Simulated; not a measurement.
Starting structure of a cell relaxation (symmetry kept):

```cif
data_structure
_symmetry_space_group_name_H-M 'I4mm'
_symmetry_Int_Tables_number 107
_cell_length_a 4.4399
_cell_length_b 4.4399
_cell_length_c 10.0856
_cell_angle_alpha 90.000
_cell_angle_beta 90.000
_cell_angle_gamma 90.000
_cell_volume 198.81
loop_
_atom_site_label
_atom_site_type_symbol
_atom_site_symmetry_multiplicity
_atom_site_Wyckoff_symbol
_atom_site_fract_x
_atom_site_fract_y
_atom_site_fract_z
_atom_site_occupancy
Ba1 Ba 2 a 0.50000 0.50000 0.10102 1
Si1 Si 2 a 0.50000 0.50000 0.49435 1
Si2 Si 4 b 0.50000 0.00000 0.35715 1
Pt1 Pt 2 a 0.00000 0.00000 0.24913 1
```

Level of theory: DFT PBEsol, scalar-relativistic, plane waves, PAW.

Cutoff 420 eV; k points 12×12×12 on the computed 5-atom cell (Γ-centred); Gaussian smearing, width 0.10 eV; no spin polarisation.

Task: What does it relax to?

Result: The volume goes down by 0.71 Å³/atom to 19.17 Å³/atom, and the energy falls by 8.3 meV/atom. Final structure:
```yaml
crystal:
  lattice:
    - [-2.19414, 2.19414, 4.97770]
    - [2.19414, -2.19414, 4.97770]
    - [2.19414, 2.19414, -4.97770]
  atoms:
    - { symbol: Ba, position: [0.60057, 0.60057, 0.00000] }
    - { symbol: Si, position: [0.99583, 0.99583, 0.00000] }
    - { symbol: Si, position: [0.35709, 0.85709, 0.50000] }
    - { symbol: Si, position: [0.85709, 0.35709, 0.50000] }
    - { symbol: Pt, position: [0.24821, 0.24821, 0.00000] }
```

Course of the relaxation (steps run on the plane waves of an earlier cell, and the basis is chosen afresh near the end, so energy and pressure can step there; trial steps that raised the energy were taken back; energies are free energies):

```csv
step,E − E_final (meV/atom),largest force component (eV/Å),P (GPa),V (Å³/atom)
1,8.3,0.129,-3.53,19.88
2,0.7,0.072,1.19,18.97
3,0.0,0.067,-0.04,19.18
4,-0.1,0.011,-0.04,19.18
5,-0.1,0.002,0.00,19.17
6,0.0,0.002,0.00,19.17
```

Spin–orbit coupling is left out, which can shift energies with elements as heavy as these.

Cost: 1 run of about 4 core-minutes, on Arm Neoverse V2 (shared hosts).